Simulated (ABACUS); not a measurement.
Wanted: the native input for an ABACUS 3.10.1 run.

| Item | Value |
| --- | --- |
| Task | single point |
| Functional | PBE |
| Potentials or basis | PseudoDojo NC SR 0.4.1 PBE standard |
| Cutoff | 1007 eV |
| Density cutoff | 4027 eV |
| Basis | plane waves |
| k mesh | 8 × 8 × 8 |
| Occupations | fermi-dirac, width 0.05 eV |
| Spin | no spin polarisation |
| Radial cutoff of the potentials (pseudo_rcut) | 10 bohr |
| SCF threshold on the density | 1e-08 |
| Max SCF steps | 100 |
| Eigensolver | dav |
| Mixing | broyden |
| Mixing share | 0.7 |
| Symmetry key | 1 |
| Bands | 9 |

Crystal: LiBr.

```
Br Li
1.0
     0.00000    2.75065    2.75065
     2.75065    0.00000    2.75065
     2.75065    2.75065    0.00000
Br Li
1 1
Direct
  0.50000 0.50000 0.50000
  0.00000 0.00000 0.00000
```

One way to write it, as run:

INPUT

```
INPUT_PARAMETERS
suffix              LiBr
calculation         scf
basis_type          pw
pseudo_dir          ./
symmetry            1
dft_functional      pbe
ecutwfc             74
pseudo_rcut         10
nspin               1
nbands              9
ks_solver           dav
smearing_method     fd
smearing_sigma      0.00367493
scf_thr             1e-08
scf_nmax            100
mixing_type         broyden
mixing_beta         0.7
cal_force           1
cal_stress          1
kpar                4
```

STRU

```
ATOMIC_SPECIES
Br 79.9040 Br.upf
Li 6.9400 Li.upf

LATTICE_CONSTANT
1.8897261246

LATTICE_VECTORS
0.0000000000 2.7506500000 2.7506500000
2.7506500000 0.0000000000 2.7506500000
2.7506500000 2.7506500000 0.0000000000

ATOMIC_POSITIONS
Direct

Br
0.0
1
0.5000000000 0.5000000000 0.5000000000 1 1 1

Li
0.0
1
0.0000000000 0.0000000000 0.0000000000 1 1 1
```

KPT

```
K_POINTS
0
Gamma
8 8 8 0 0 0
```

Potentials or basis: PseudoDojo NC SR 0.4.1 PBE standard, plane waves.

Run with:

```bash
$ OMP_NUM_THREADS=1 mpirun -np 4 abacus > log
```

Results of the run:

* Pressure: 0.1 GPa
* Band gap on the k mesh: 4.94 eV, direct

Run time: 5.2 s on 4 MPI ranks on Intel(R) Xeon(R) Platinum 8488C (Sapphire Rapids), on a shared host, peak memory 0.32 GiB a rank.
